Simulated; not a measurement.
**Sb on a Ga site in GaP**

Method: DFT PBE, scalar-relativistic, plane waves, PAW. (420 eV cutoff, 2×2×2 k-mesh, shifted by half a step, Gaussian smearing of 0.01 eV, collinear spin in charge +1 alone)

Host crystal, relaxed:

```yaml
crystal:
  lattice:
    - [0.00000, 2.75256, 2.75256]
    - [2.75256, 0.00000, 2.75256]
    - [2.75256, 2.75256, 0.00000]
  atoms:
    - { symbol: Ga, position: [0.00000, 0.00000, 0.00000] }
    - { symbol: P, position: [0.25000, 0.25000, 0.25000] }
```

Supercell of 32 atoms, rows in host cell vectors: 1 -3 1; -3 1 1; 1 1 -3. Atoms relax at the host's cell, keeping the symmetry that the supercell leaves at the site. The cell is small, so energies carry finite-size errors of tenths of an eV. The host's Kohn–Sham gap is 1.58 eV.

Spin-orbit coupling is left out, which matters for the bands and energies of heavy elements.

Defect: Sb on a Ga site at (0.000, 0.000, 0.000) of the host cell, charge +1.

Problem. Give the relaxed supercell.

Solution.
```xyz
32
Lattice="-5.5051 5.5051 -5.5051 5.5051 -5.5051 -5.5051 -5.5051 -5.5051 5.5051" Properties=species:S:1:pos:R:3 pbc="T T T"
Sb   -2.7526   -5.5051    2.7526
Ga   -8.2365   -2.7919    0.0393
Ga   -2.7526    0.0000   -2.7526
Ga   -5.5445   -2.7132    2.7738
Ga   -2.7313   -2.7132   -0.0393
Ga   -5.5445   -5.4839   -5.4658
Ga   -5.4658    2.7919   -2.7738
Ga   -2.7526   -5.5051   -2.7526
Ga   -5.4658   -0.0212    0.0393
Ga   -2.7738   -8.2970   -0.0393
Ga    2.7526   -5.5051   -2.7526
Ga   -5.4658   -2.7919   -2.7313
Ga   -2.7738   -2.7132   -5.4658
Ga   -5.5445   -5.5263   -0.0393
Ga   -0.0393   -2.7919   -2.7738
Ga    0.0393   -5.4839   -0.0393
P    -1.2571   -7.0006    1.2571
P    -1.3896    1.3768   -6.8948
P    -1.3758   -1.3629   -4.1155
P    -4.2480   -4.0097    1.2571
P    -1.3896   -4.1422   -1.3758
P     1.2571   -1.4955   -1.2571
P    -4.1294    1.3629   -4.1155
P    -6.8948   -1.3629    1.3758
P    -4.1294   -1.3629   -1.3896
P    -1.3758    1.3629   -1.3896
P    -1.3896   -1.3768    1.3896
P    -4.1155   -4.1422   -4.1294
P    -6.7622    1.4955   -1.2571
P     1.3896   -1.3629   -6.8809
P     1.3896   -4.1283   -4.1155
P     1.3896   -6.8819   -1.3896
```
Around the defect: 4 P at 2.59 Å. The run ended with a moment of 0.50 μB, which may not be the ground spin state.

Wall times with 32 atoms in the input, where recorded: PBE single point, 14 s on 4 threads of Arm Neoverse V1; PBE relaxation (3 runs), 70 s to 2.7 min each on 4 threads of Intel Xeon Platinum 8259CL (Skylake/Cascade Lake). Launch command of the longest: `dft run input.yaml --threads 4 --pin off --max-ram 10240MiB --backend cpu --events-out ev --progress --plain --runs-dir out`. Each time covers all that its run computed. The machines were shared, and the program was a development build.
